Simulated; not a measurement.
Where the states of KCrS₂ lie

```
CELL_PARAMETERS angstrom
1.80900 1.04443 7.05333
-1.80900 1.04443 7.05333
0.00000 -2.08885 7.05333
ATOMIC_POSITIONS crystal
K 0.50000 0.50000 0.50000
Cr 0.00000 0.00000 0.00000
S 0.27600 0.27600 0.27600
S 0.72400 0.72400 0.72400
```

The cell is COD entry 1538538, as deposited and not checked against the literature; nothing was relaxed. It is an old determination, and later ones may differ.

Other magnetic orders may lie lower; this is the state that the run reached.

Method: DFT, PBE, all-electron LAPW, scalar-relativistic.

The runs use a Γ-centred 13×13×13 k mesh, Fermi–Dirac smearing of 0.05 eV, basis error target 0.5 meV/atom, spin-polarised from start moments Cr2 3 μB, ending with a cell moment of 3.00 μB.

(1) Which of the resolved shells contributes most in the top eV of the valence band?

(2) Where is the centre of the filled Cr 3d states between -13 eV and the top of the filled states?

(3) Tabulate the density of states.

Answers

(1) Cr 3d, with 65 % of all states there; S 3p follows with 31 %.

(2) -2.28 eV from the valence-band top.

(3) States per eV and cell, averaged over 0.6 eV, from -5.8 to 3.6 eV, with energies (bin centres) from the valence-band top; empty bins are left out. The partial columns, the largest 3 alone, are projections on Löwdin-orthogonalised atomic shells (those that the program's projection atoms carry: the occupied ones and, for some elements, an empty d or f shell; other empty shells have no column), summed over atoms of an element and both spins. Weights on diffuse s and p shells depend on that basis and aren't pure angular character.
```csv
E (eV),spin-up,spin-down,S 3p,Cr 3d,K 4s
-5.6,0.09,0.00,0.06,0.02,0.00
-5.0,0.85,0.36,0.85,0.18,0.01
-4.4,2.18,1.27,2.62,0.50,0.06
-3.8,0.64,1.69,1.80,0.36,0.03
-3.2,2.45,0.78,2.06,1.05,0.02
-2.6,1.47,2.50,2.84,0.97,0.03
-2.0,1.29,1.72,2.33,0.55,0.02
-1.4,0.82,1.06,1.45,0.33,0.03
-0.8,3.10,0.62,1.17,2.39,0.03
-0.2,2.12,0.00,0.75,1.29,0.03
1.0,0.00,0.07,0.00,0.05,0.00
1.6,1.49,1.71,0.58,2.24,0.08
2.2,1.85,3.05,1.00,3.50,0.07
2.8,0.01,1.40,0.25,0.95,0.07
3.4,0.18,2.20,0.57,1.35,0.11
```

Time and hardware: the run behind this (4 atoms in its input) took 6.5 min (wall time) on one thread (processor not recorded). The program was a development build.
